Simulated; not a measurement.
# BiTeBr (P3m1): a series of runs

Aim: see how the results for BiTeBr move with the level of theory and the settings. Levels: PBE, LDA. Tasks: band structure.

Program: an electronic-structure code. These are calculated values, not measurements. Logs are shortened: lines on timing, memory, paths and dates and some standing lists are left out, and cuts for length are marked.

**What was measured.**

From “Strongly spin-orbit coupled two-dimensional electron gas emerging near the surface of polar semiconductors”, 2012, arxiv:1212.1552, for a bulk crystal of BiTeBr: band gap 0.6 eV (optical).

The runs below are set against these values where they give the same quantity.

### Step 1. The crystal as given

The structure is trigonal, space group P3m1 (No. 156). Conventional cell: a = 4.310 Å, b = 4.310 Å, c = 6.808 Å, α = 90.00°, β = 90.00°, γ = 120.00°. Bi (site symmetry 3m) has 3 Te at 3.03 Å and 3 Br at 3.11 Å as nearest neighbours. Te (site symmetry 3m) has 3 Bi at 3.03 Å as nearest neighbours. Br (site symmetry 3m) is surrounded by 3 Bi at 3.11 Å.

The cell is a database's computed one.

### Step 2. Band structure, PBE

The input, input.yaml:

```yaml
crystal:
  lattice:
    - [4.3096251506, 0.0, 0.0]
    - [-2.1548125753, 3.7322448612, 0.0]
    - [0.0, 0.0, 6.80777322]
  atoms:
    - { symbol: Bi, position: [0.0, 0.0, 0.00614795] }
    - { symbol: Te, position: [0.3333333333, 0.6666666667, 0.26093199] }
    - { symbol: Br, position: [0.6666666667, 0.3333333333, 0.73292006] }
kpoints:
  mp_grid: { grid: [7, 7, 4] }
  band_path:
    path:
      - [0.0, 0.0, 0.0]
      - [0.5, 0.0, 0.0]
      - [0.3333333333, 0.3333333333, 0.0]
      - [0.0, 0.0, 0.0]
      - [0.0, 0.0, 0.5]
      - [0.5, 0.0, 0.5]
      - [0.3333333333, 0.3333333333, 0.5]
      - [0.0, 0.0, 0.5]
    npoints: 12
scf:
  occupations: { method: fermi_dirac, width: 0.05 }
hamiltonian:
  xc: pbe
  pseudopotentials: { kind: all_electron, lapw: { basis_error: 0.002 } }
output:
  forces: true
  stress: true
  eigenvalues: true
```

Potentials or basis: all-electron LAPW, scalar-relativistic.

The run is started by

```
> dft run input.yaml --threads 2 --pin off --max-ram 6144MiB --backend cpu --events-out ev --progress --plain --runs-dir out
```

Log:

```text
Warning: RAYON_NUM_THREADS=2 ignored (pool sized by the plan → 2); use --threads N
LAPW: plane waves up to 7.127 Å⁻¹, error target 2.0e-3 eV per atom; small_component_spin mean_spin; Br in spheres of 1.545 Å, 25 of its electrons in bands, Dirac shells []; Te in spheres of 1.488 Å, 24 of its electrons in bands, Dirac shells []; Bi in spheres of 1.545 Å, 37 of its electrons in bands, Dirac shells [] (how accurate: hamiltonian.pseudopotentials.lapw.basis_error, Limitations)
Engine: dft, x86_64-unknown-linux-gnu
Pseudopotentials: kind: all_electron
Pseudopotential: Bi, LAPW, valence charge 37, lapw/all_electron/scalar/gaussian/Bi, Koelling and Harmon's equation, gaussian nucleus
Pseudopotential: Te, LAPW, valence charge 24, lapw/all_electron/scalar/gaussian/Te, Koelling and Harmon's equation, gaussian nucleus
Pseudopotential: Br, LAPW, valence charge 25, lapw/all_electron/scalar/gaussian/Br, Koelling and Harmon's equation, gaussian nucleus
Functional definition: PBE
  parameter kappa = 0.804
  parameter beta = 0.06672455060314922
  exchange = pbe_x(kappa = kappa, mu = beta*pi^2/3)
  correlation = pbe_c(beta = beta)
Crystal: 3 atoms, lattice volume = 109.500 Å³
Basis set: ecut = 193.51759665505946 eV, 687 PW (Γ), exchange–correlation at level 2
Bands: 52, of which v1, the nominal top of the filled ones, is band 43 counted from 1 (42 counted from 0)
Symmetry: 6 space group operations
Space group: P3m1 (ITA 156), of the structure as read, at distance tolerance 4.8e-5 Å
k-points: 28 of 196 (time reversal used)
Non-local potential: Bi, projectors of the file, none
Non-local potential: Te, projectors of the file, none
Non-local potential: Br, projectors of the file, none
Initial density: superposition of atomic densities (chi_scale 0.1, normalization cell, long waves kept (reshape's long-wave potential 0.60 eV rms))
Initial wavefunctions: plane waves of lowest kinetic energy (no species holds an atomic orbital)
Functional: x = pbe(κ = 0.804, μ = 0.2195149727645171), c = pbe(β = 0.06672455060314922)
iter 1 solved again at ethr=1.26e-3 eV; its pass at ethr=1.00e-1 eV (dr2=1.09e0 eV) is discarded
SCF iter   1: F=—  HF=-841517.325220 eV  |F-HF|=—  |Δ(HF+E_count)|=         —  Δρ=1.85e-2  dr2=1.09e0  ethr=1.26e-3  ⟨swp⟩=2.0  Hψ=8930  notcnv=0
preconditioner: auto → Resta (q_TF=auto, 2.621 Å⁻¹)  ε∞=2.1  [insulator: Δε(μ)=1.590 eV  Ē_g=17.561 eV  σ=0.050 eV  W_gap=1.00  n_scr=34 (ndim 8)  ℏωp=18.8 eV  f_vac=0.242  D(μ)=0.00/eV (n_scr^D=0)  ε∞_Penn≈2.1]
iter 2 solved again at ethr=1.07e-4 eV; its pass at ethr=1.26e-3 eV (dr2=9.17e-2 eV) is discarded
SCF iter   2: F=—  HF=-841517.009026 eV  |F-HF|=—  |Δ(HF+E_count)|=   3.16e-1  Δρ=6.86e-3  dr2=9.15e-2  ethr=1.07e-4  ⟨swp⟩=2.0  Hψ=7581  notcnv=0
SCF iter   3: F=—  HF=-841517.004109 eV  |F-HF|=—  |Δ(HF+E_count)|=         —  Δρ=4.55e-3  dr2=3.97e-2  ethr=1.06e-4  ⟨swp⟩=2.0  Hψ=4434  notcnv=0
the basis was enlarged: its passes take 30.4 KiB over the memory plan, 2 of 2 planned eigensolver slots
SCF iter   4: F=—  HF=-841517.008832 eV  |F-HF|=—  |Δ(HF+E_count)|=   4.72e-3  Δρ=1.68e-3  dr2=9.25e-3  ethr=4.61e-5  ⟨swp⟩=2.0  Hψ=4134  notcnv=0
SCF iter   5: F=—  HF=-841517.007921 eV  |F-HF|=—  |Δ(HF+E_count)|=   9.11e-4  Δρ=4.05e-4  dr2=4.27e-4  ethr=1.08e-5  ⟨swp⟩=2.0  Hψ=4275  notcnv=0
SCF iter   6: F=—  HF=-841517.007990 eV  |F-HF|=—  |Δ(HF+E_count)|=   6.95e-5  Δρ=1.31e-4  dr2=2.90e-5  ethr=4.97e-7  ⟨swp⟩=2.1  Hψ=4261  notcnv=0
SCF iter   7: F=—  HF=-841517.008035 eV  |F-HF|=—  |Δ(HF+E_count)|=   4.47e-5  Δρ=4.87e-5  dr2=4.12e-6  ethr=3.37e-8  ⟨swp⟩=3.0  Hψ=4402  notcnv=0
SCF iter   8: F=—  HF=-841517.008042 eV  |F-HF|=—  |Δ(HF+E_count)|=   7.05e-6  Δρ=1.53e-5  dr2=4.59e-7  ethr=4.79e-9  ⟨swp⟩=3.0  Hψ=4448  notcnv=0
SCF iter   9: F=-841517.008043 eV  HF=-841517.008043 eV  |F-HF|=2.81e-8  |Δ(HF+E_count)|=   1.06e-6  Δρ=4.27e-6  dr2=4.94e-8  ethr=5.34e-10  ⟨swp⟩=3.0  Hψ=4488  notcnv=0
SCF 1 converged in 9 iterations: F = -841517.008043 eV  dr2 = 4.94e-8
NSCF: frozen V_eff on 85 k-points
SCF converged after 9 iterations
Free energy (F): -841517.008043 eV
Harris-Foulkes:  -841517.008043 eV  (|F-HF|=2.81e-8)
Internal energy: -841517.008043 eV  (E = F + TS)
E sigma→0 (E₀):  -841517.008043 eV
Entropy (-TS):   -0.000000 eV (-0.000 meV/atom)
Fermi energy:    8.645136 eV
--- Per-component energies (eV) ---
  E_band       = -5945.500984
  E_kinetic    = 946000.852997
  E_xc         = -18107.503036
  E_electrostatic = -1769410.358004  (all electrons and nuclei)
  E_smearing   = -0.000000  (= −TS)
  E_closure    = 0.000000  (closes the sum)
  E_atoms      = -841506.870609  (free atoms, spherical and without spin; not in F)
  Σ components = -841517.008043   (vs F -841517.008043, Δ=0.00e0)
  Basis errors (estimates in eV, not in F): energy 6.7e-4 per atom: plane waves 5.2e-4 (3.0e-4 summed), levels above the bands 1.6e-75, relativity 1.1e-7, radial functions 1.5e-4, core shells 2.8e-8; eigenvalues (radial functions only) 1.9e-5; not estimated: angular momenta, meshes, grids; target (lapw.basis_error) 2.0e-3; muffin-tin radii Br 1.545 Å, Te 1.488 Å, Bi 1.545 Å
--- Forces (eV/Å), atoms counted from 1 ---
  atom   1  Bi    -0.00000000     0.00000000    -0.05846838
  atom   2  Te     0.00000000     0.00000000     0.11189059
  atom   3  Br    -0.00000000    -0.00000000    -0.05342548
  max |Σ_I F_I| component: 3.26e-6 eV/Å
--- Stress (GPa, compression-positive) ---
        0.956170       0.000000       0.000000
        0.000000       0.956170      -0.000000
        0.000000      -0.000000       0.943919
  P = ⅓ Tr σ = 0.9521 GPa (9.521 kbar)
--- Band table (eV; the first three rows and the last of 28) ---
  k-point 0: bands = ["-223.2914", "-158.7189", "-158.7009", "-158.7009", "-150.5154", "-144.9349", "-140.0630", "-140.0610", "-140.0610", "-140.0595", "-140.0586", "-140.0586", "-140.0583", "-100.5582", "-100.5582", "-100.5418", "-83.1954", "-83.1954", "-83.1946", "-52.0102", "-52.0062", "-52.0062", "-51.9925", "-51.9925", "-27.8909", "-27.8909", "-27.8759", "-27.8759", "-27.8691", "-14.5735", "-14.5735", "-14.5654", "-14.5597", "-14.5597", "-6.3381", "-3.8256", "-0.2738", "6.1225", "6.2338", "6.2338", "7.2842", "7.4478", "7.4478", "9.6322", "10.4391", "10.4391", "14.3587", "15.2916", "15.8215", "15.8603", "15.8603", "17.0803"]
  k-point 1: bands = ["-223.2914", "-158.7189", "-158.7009", "-158.7009", "-150.5154", "-144.9349", "-140.0630", "-140.0610", "-140.0610", "-140.0595", "-140.0586", "-140.0586", "-140.0583", "-100.5582", "-100.5582", "-100.5418", "-83.1954", "-83.1954", "-83.1946", "-52.0102", "-52.0062", "-52.0062", "-51.9925", "-51.9925", "-27.8909", "-27.8909", "-27.8759", "-27.8759", "-27.8691", "-14.5735", "-14.5735", "-14.5654", "-14.5597", "-14.5597", "-6.3254", "-3.8769", "-0.1792", "5.8032", "6.2237", "6.2237", "7.4897", "7.4897", "7.6473", "9.4637", "10.3510", "10.3510", "14.4724", "15.1096", "15.6009", "15.6009", "16.3830", "17.5488"]
  k-point 2: bands = ["-223.2914", "-158.7189", "-158.7009", "-158.7009", "-150.5154", "-144.9349", "-140.0630", "-140.0610", "-140.0610", "-140.0595", "-140.0586", "-140.0586", "-140.0583", "-100.5582", "-100.5582", "-100.5418", "-83.1954", "-83.1954", "-83.1946", "-52.0102", "-52.0062", "-52.0062", "-51.9925", "-51.9925", "-27.8909", "-27.8909", "-27.8759", "-27.8759", "-27.8691", "-14.5735", "-14.5735", "-14.5654", "-14.5597", "-14.5597", "-6.3125", "-3.9269", "-0.0838", "5.5607", "6.2141", "6.2141", "7.5325", "7.5325", "7.9723", "9.2581", "10.2638", "10.2638", "14.3132", "15.4153", "15.4153", "15.7975", "16.1907", "17.3007"]
  k-point 27: bands = ["-223.2914", "-158.7189", "-158.7009", "-158.7009", "-150.5154", "-144.9349", "-140.0630", "-140.0610", "-140.0610", "-140.0595", "-140.0586", "-140.0586", "-140.0583", "-100.5582", "-100.5582", "-100.5418", "-83.1954", "-83.1954", "-83.1946", "-52.0102", "-52.0062", "-52.0062", "-51.9925", "-51.9925", "-27.8903", "-27.8898", "-27.8763", "-27.8761", "-27.8682", "-14.5780", "-14.5703", "-14.5629", "-14.5597", "-14.5548", "-5.9425", "-2.4783", "-1.6715", "4.1943", "4.4105", "4.8643", "6.7474", "7.0887", "7.5336", "10.3887", "11.1883", "11.5073", "14.7501", "15.2956", "15.7757", "16.4623", "17.3876", "17.5891"]
```

Run time: 23 s. Hardware: 2 threads of Intel Xeon Platinum 8375C at 2.90GHz (Ice Lake), shared host; peak memory 0.47 GiB.

Results:

```yaml
Free_energy: -841517.0080 eV
Pressure: 1.0 GPa
Largest_force: 0.112 eV/Å
Band_gap_on_the_k_mesh: 1.29 eV, direct
Band_gap_along_the_path: 1.24 eV, indirect (least direct gap 1.29 eV)
```

Forces on the atoms (eV/Å):
```
Bi   0.000  0.000 -0.058
Te   0.000  0.000  0.112
Br   0.000  0.000 -0.053
```

Levels at the corners of the path, in eV from the valence-band top:
| point | band 40 | band 41 | band 42 | band 43 | band 44 | band 45 | band 46 | band 47 |
| --- | --- | --- | --- | --- | --- | --- | --- | --- |
| Γ | -1.78 | -0.73 | -0.57 | -0.57 | 1.62 | 2.42 | 2.42 | 6.34 |
| M | -2.70 | -1.93 | -0.94 | -0.61 | 2.00 | 3.06 | 4.00 | 4.88 |
| K | -3.11 | -2.04 | -1.66 | -1.05 | 3.30 | 3.96 | 3.99 | 6.53 |
| Γ | -1.78 | -0.73 | -0.57 | -0.57 | 1.62 | 2.42 | 2.42 | 6.34 |
| A | -1.80 | -0.48 | -0.48 | -0.04 | 1.24 | 2.25 | 2.25 | 6.30 |
| L | -2.55 | -1.49 | -1.24 | -1.09 | 2.59 | 2.93 | 3.47 | 5.57 |
| H | -3.40 | -1.23 | -0.83 | -0.49 | 2.29 | 3.16 | 3.53 | 7.20 |
| A | -1.80 | -0.48 | -0.48 | -0.04 | 1.24 | 2.25 | 2.25 | 6.30 |

Caveat: spin-orbit coupling is left out, which as a rule narrows the gap of such compounds by several tenths of an eV; this functional lacks dispersion, which binds the layers, so the pressure and a relaxed spacing across them are unreliable.

### Step 3. Band structure, LDA

input.yaml, as its differences from that of step 2:

```diff
@@ -25,3 +25,3 @@
 hamiltonian:
-  xc: pbe
+  xc: lda
   pseudopotentials: { kind: all_electron, lapw: { basis_error: 0.002 } }
```

Potentials or basis: all-electron LAPW, scalar-relativistic.

The run is started by

```
> dft run input.yaml --threads 2 --pin off --max-ram 6144MiB --backend cpu --events-out ev --progress --plain --runs-dir out
```

Log:

```text
Warning: RAYON_NUM_THREADS=2 ignored (pool sized by the plan → 2); use --threads N
LAPW: plane waves up to 7.133 Å⁻¹, error target 2.0e-3 eV per atom; small_component_spin mean_spin; Br in spheres of 1.545 Å, 25 of its electrons in bands, Dirac shells []; Te in spheres of 1.488 Å, 24 of its electrons in bands, Dirac shells []; Bi in spheres of 1.545 Å, 37 of its electrons in bands, Dirac shells [] (how accurate: hamiltonian.pseudopotentials.lapw.basis_error, Limitations)
[... 5 set-up lines as earlier in the session ...]
Functional definition: SPW92
  exchange = slater_x
  correlation = pw_c
Crystal: 3 atoms, lattice volume = 109.500 Å³
Basis set: ecut = 193.8288504551588 eV, 687 PW (Γ), exchange–correlation at level 2
Bands: 52, of which v1, the nominal top of the filled ones, is band 43 counted from 1 (42 counted from 0)
[... 2 set-up lines as earlier in the session ...]
k-points: 28 of 196 (time reversal used)
[... 1 set-up line as earlier in the session ...]
[... 18 lines left out ...]
SCF 1 converged in 9 iterations: F = -840964.520650 eV  dr2 = 1.99e-8
NSCF: frozen V_eff on 85 k-points
SCF converged after 9 iterations
Free energy (F): -840964.520650 eV
Harris-Foulkes:  -840964.520650 eV  (|F-HF|=4.42e-9)
Internal energy: -840964.520650 eV  (E = F + TS)
E sigma→0 (E₀):  -840964.520650 eV
Entropy (-TS):   -0.000000 eV (-0.000 meV/atom)
Fermi energy:    8.254960 eV
--- Per-component energies (eV) ---
  E_band       = -5965.826240
  E_kinetic    = 945110.089721
  E_xc         = -17548.254047
  E_electrostatic = -1768526.356324  (all electrons and nuclei)
  E_smearing   = -0.000000  (= −TS)
  E_closure    = 0.000000  (closes the sum)
  E_atoms      = -840952.743711  (free atoms, spherical and without spin; not in F)
  Σ components = -840964.520650   (vs F -840964.520650, Δ=0.00e0)
  Basis errors (estimates in eV, not in F): energy 5.4e-4 per atom: plane waves 4.9e-4 (2.8e-4 summed), levels above the bands 7.4e-76, relativity 1.2e-8, radial functions 5.8e-5, core shells 2.9e-8; eigenvalues (radial functions only) 1.8e-5; not estimated: angular momenta, meshes, grids; target (lapw.basis_error) 2.0e-3; muffin-tin radii Br 1.545 Å, Te 1.488 Å, Bi 1.545 Å
--- Forces (eV/Å), atoms counted from 1 ---
  atom   1  Bi     0.00000000     0.00000000     0.00096046
  atom   2  Te    -0.00000000     0.00000000    -0.17819932
  atom   3  Br     0.00000000    -0.00000000     0.17721364
  max |Σ_I F_I| component: 2.52e-5 eV/Å
--- Stress (GPa, compression-positive) ---
       -2.214043       0.000000       0.000000
        0.000000      -2.214043      -0.000000
        0.000000      -0.000000      -2.294398
  P = ⅓ Tr σ = -2.2408 GPa (-22.408 kbar)
--- Band table (eV; the first three rows and the last of 28) ---
  k-point 0: bands = ["-222.6115", "-158.6332", "-158.6170", "-158.6170", "-150.2992", "-145.2567", "-140.5045", "-140.5026", "-140.5026", "-140.5010", "-140.5002", "-140.5002", "-140.4998", "-100.5200", "-100.5200", "-100.5052", "-83.3740", "-83.3740", "-83.3730", "-52.4894", "-52.4858", "-52.4858", "-52.4734", "-52.4734", "-28.1122", "-28.1122", "-28.0983", "-28.0983", "-28.0914", "-14.7569", "-14.7569", "-14.7442", "-14.7403", "-14.7403", "-6.6845", "-4.2111", "-0.7039", "5.7884", "5.9483", "5.9483", "6.9304", "7.1404", "7.1404", "9.2216", "10.0678", "10.0678", "13.8108", "14.8429", "15.4096", "15.5428", "15.5428", "16.7353"]
  k-point 1: bands = ["-222.6115", "-158.6332", "-158.6170", "-158.6170", "-150.2992", "-145.2567", "-140.5045", "-140.5026", "-140.5026", "-140.5010", "-140.5002", "-140.5002", "-140.4998", "-100.5200", "-100.5200", "-100.5052", "-83.3740", "-83.3740", "-83.3730", "-52.4894", "-52.4858", "-52.4858", "-52.4734", "-52.4734", "-28.1122", "-28.1122", "-28.0983", "-28.0983", "-28.0914", "-14.7569", "-14.7569", "-14.7442", "-14.7403", "-14.7403", "-6.6714", "-4.2631", "-0.6112", "5.4734", "5.9375", "5.9375", "7.1848", "7.1848", "7.3023", "9.0349", "9.9773", "9.9773", "13.9470", "14.6792", "15.2631", "15.2631", "15.9427", "16.9957"]
  k-point 2: bands = ["-222.6115", "-158.6332", "-158.6170", "-158.6170", "-150.2992", "-145.2567", "-140.5045", "-140.5026", "-140.5026", "-140.5010", "-140.5002", "-140.5002", "-140.4998", "-100.5200", "-100.5200", "-100.5052", "-83.3740", "-83.3740", "-83.3730", "-52.4894", "-52.4858", "-52.4858", "-52.4734", "-52.4734", "-28.1122", "-28.1122", "-28.0983", "-28.0983", "-28.0914", "-14.7569", "-14.7569", "-14.7442", "-14.7403", "-14.7403", "-6.6580", "-4.3140", "-0.5178", "5.2354", "5.9273", "5.9273", "7.2303", "7.2303", "7.6482", "8.7997", "9.8876", "9.8876", "13.8400", "15.0685", "15.0685", "15.3625", "15.6594", "16.7948"]
  k-point 27: bands = ["-222.6115", "-158.6332", "-158.6170", "-158.6170", "-150.2992", "-145.2567", "-140.5045", "-140.5026", "-140.5026", "-140.5010", "-140.5002", "-140.5002", "-140.4998", "-100.5200", "-100.5200", "-100.5052", "-83.3740", "-83.3740", "-83.3730", "-52.4894", "-52.4858", "-52.4858", "-52.4734", "-52.4734", "-28.1117", "-28.1111", "-28.0986", "-28.0985", "-28.0906", "-14.7632", "-14.7552", "-14.7419", "-14.7386", "-14.7334", "-6.2822", "-2.8858", "-2.0788", "3.8628", "4.0733", "4.5342", "6.4572", "6.7946", "7.2238", "9.9782", "10.7627", "11.1109", "14.3421", "14.8959", "15.3085", "15.9872", "16.9931", "17.1305"]
```

Wall time 23 s (2 threads of Intel Xeon Platinum 8375C at 2.90GHz (Ice Lake), shared host); peak memory 0.45 GiB.

What came out:

```yaml
Free_energy: -840964.5206 eV
Pressure: -2.2 GPa
Largest_force: 0.178 eV/Å
Band_gap_on_the_k_mesh: 1.15 eV, direct
Band_gap_along_the_path: 1.10 eV, indirect (least direct gap 1.15 eV)
```

Forces on the atoms (eV/Å):
```
Bi   0.000  0.000  0.001
Te   0.000  0.000 -0.178
Br   0.000  0.000  0.177
```

Levels at the corners of the path, in eV from the valence-band top:
| point | band 40 | band 41 | band 42 | band 43 | band 44 | band 45 | band 46 | band 47 |
| --- | --- | --- | --- | --- | --- | --- | --- | --- |
| Γ | -1.75 | -0.77 | -0.56 | -0.56 | 1.53 | 2.37 | 2.37 | 6.12 |
| M | -2.70 | -1.95 | -0.91 | -0.60 | 1.90 | 3.00 | 3.93 | 4.76 |
| K | -3.12 | -2.03 | -1.65 | -1.07 | 3.25 | 3.89 | 3.91 | 6.40 |
| Γ | -1.75 | -0.77 | -0.56 | -0.56 | 1.53 | 2.37 | 2.37 | 6.12 |
| A | -1.77 | -0.47 | -0.47 | -0.05 | 1.10 | 2.19 | 2.19 | 6.14 |
| L | -2.55 | -1.51 | -1.22 | -1.07 | 2.52 | 2.84 | 3.42 | 5.50 |
| H | -3.42 | -1.20 | -0.80 | -0.48 | 2.20 | 3.05 | 3.45 | 7.02 |
| A | -1.77 | -0.47 | -0.47 | -0.05 | 1.10 | 2.19 | 2.19 | 6.14 |

Caveat: spin-orbit coupling is left out, which as a rule narrows the gap of such compounds by several tenths of an eV.

### Step 4. How close it comes

Step 2. A measured gap of BiTeBr is 0.6 eV (optical; quoted in “Strongly spin-orbit coupled two-dimensional electron gas emerging near the surface of polar semiconductors”, 2012, arxiv:1212.1552); the calculated 1.24 eV misses it by +0.64 eV. Spin-orbit coupling on Bi, Br, Te is left out. The value is that of PBE, without temperature or zero-point motion. The cell is a database's relaxed one, not the measured one, which moves gaps too.

Step 3. Measured gap of BiTeBr: 0.6 eV (optical; quoted in “Strongly spin-orbit coupled two-dimensional electron gas emerging near the surface of polar semiconductors”, 2012, arxiv:1212.1552). This calculation gives 1.10 eV (+0.50 eV). Spin-orbit coupling on Bi, Br, Te is left out. The value is that of LDA, without temperature or zero-point motion. The cell is a database's relaxed one, not the measured one, which moves gaps too.
